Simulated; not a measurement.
The system is TiAu.

```
Au Ti
1.0
     4.61507    0.00000    0.00000
     0.00000    2.95519    0.00000
     0.00000    0.00000    4.94751
Au Ti
2 2
Cartesian
  3.4613 1.4776 3.3440
  1.1538 1.4776 1.6035
  3.4613 0.0000 0.8896
  1.1538 0.0000 4.0579
```

The cell is a database's computed one.

* Program: an electronic-structure code
* Task: relaxation of cell and atoms
* Functional: r2SCAN
* Dispersion: D3(BJ)-ATM
* Potentials or basis: built-in PAW
* Cutoff: 500 eV (not typed: the program's choice for these potentials)
* k mesh: 6 × 9 × 6
* Occupations: fermi-dirac, width 0.05 eV
* Spin: no spin polarisation

At the start: volume 16.87 Å³/atom.

Question: Where does the relaxation end?

Answer: It ends after 5 steps and the volume is 16.49 Å³/atom (-2.2 %); space group Pmma (No. 51, to 0.05 Å).

The path:
```
step  energy change (eV)  largest force (eV/Å)  volume (Å³)
   1              0.0000                0.3584        67.48
   2             -0.0567                0.0678        66.22
   3             -0.0585                0.0093        65.86
   4             -0.0586                0.0037        65.96
   5             -0.0578                0.0034        65.96
```

Final structure:
```cif
data_structure
_symmetry_space_group_name_H-M 'P 1'
_symmetry_Int_Tables_number 1
_cell_length_a 4.6561
_cell_length_b 2.8788
_cell_length_c 4.9210
_cell_angle_alpha 90.000
_cell_angle_beta 90.000
_cell_angle_gamma 90.000
_cell_volume 65.96
loop_
_atom_site_label
_atom_site_type_symbol
_atom_site_fract_x
_atom_site_fract_y
_atom_site_fract_z
_atom_site_occupancy
Au1 Au 0.75000 0.50000 0.68324 1
Au2 Au 0.25000 0.50000 0.31676 1
Ti1 Ti 0.75000 0.00000 0.19070 1
Ti2 Ti 0.25000 0.00000 0.80930 1
```

Caveat: the plane-wave basis is chosen anew once the cell has moved, so the energies of steps on either side of that aren't comparable; pairwise dispersion overbinds metals, which lowers pressure and volume; the PAW data sets come from PBE, with cores solved anew for the run's functional, which leaves a small shift of forces and pressure.

The run behind this (4 atoms in its input) took 82 s of wall time on 2 threads of Arm Neoverse V2, with a peak memory of 0.64 GiB. Launch command: `dft run input.yaml --threads 2 --pin off --max-ram 5632MiB --backend cpu --events-out ev --progress --plain --runs-dir out`. The host was shared with other jobs. The program was a development build.
